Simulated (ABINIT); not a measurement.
HfS2:

```
Hf S
1.0
     3.63966    0.00000    0.00000
    -1.81983    3.15204    0.00000
     0.00000    0.00000    6.05556
Hf S
1 2
Direct
  0.00000 0.00000 0.00000
  0.33333 0.66667 0.23605
  0.66667 0.33333 0.76395
```

The cell is a database's computed one.

| Quantity | Value |
| --- | --- |
| Program | ABINIT 10.8.3 (patched build) |
| Task | relaxation of cell and atoms |
| Functional | PBEsol |
| Potentials or basis | PseudoDojo NC SR PBEsol v0.4.1 standard |
| Cutoff | 680 eV |
| k mesh | 6 × 6 × 4 |
| Occupations | fermi-dirac, width 0.05 eV |
| Spin | no spin polarisation |

At the start: pressure -1.6 GPa; volume 23.16 Å³/atom.

Q: Where does the relaxation end?

A: Over 14 steps the energy falls by 3.6 meV/atom and the volume is 22.21 Å³/atom (-4.1 %); space group P-3m1 (No. 164, to 0.05 Å).

Step by step:
```tsv
step	energy change (eV)	largest force (eV/Å)	pressure (GPa)	volume (Å³)
1	0.0000	0.0504	-1.55	69.47
2	-0.0033	0.0070	-1.07	69.14
3	-0.0097	0.0440	0.04	67.84
4	-0.0098	0.0459	-0.25	67.62
5	-0.0100	0.0015	-0.06	67.65
6	-0.0100	0.0015	-0.05	67.64
7	-0.0078	0.1899	0.85	66.55
8	-0.0104	0.0119	0.00	67.37
9	-0.0106	0.0022	-0.03	67.18
10	-0.0108	0.0180	-0.09	66.71
11	-0.0108	0.0156	-0.08	66.69
12	-0.0108	0.0034	-0.03	66.64
13	-0.0108	0.0012	-0.02	66.63
14	-0.0108	0.0004	0.00	66.62
```

Final structure:
```
Hf S
1.0
     3.59756    0.00000    0.00000
    -1.79878    3.11558    0.00000
     0.00000    0.00000    5.94381
Hf S
1 2
Direct
  0.00000 0.00000 0.00000
  0.33333 0.66667 0.24292
  0.66667 0.33333 0.75708
```

Caveat: this functional lacks dispersion, which binds the layers, so the pressure and a relaxed spacing across them are unreliable.

Run time: the PBEsol cell relaxation behind this (3 atoms in its input) needed 10 min (wall time) on one thread of Intel Xeon Platinum 8488C (Sapphire Rapids). Launch command: `abinit run.abi > log 2>&1`. The host was shared with other jobs.
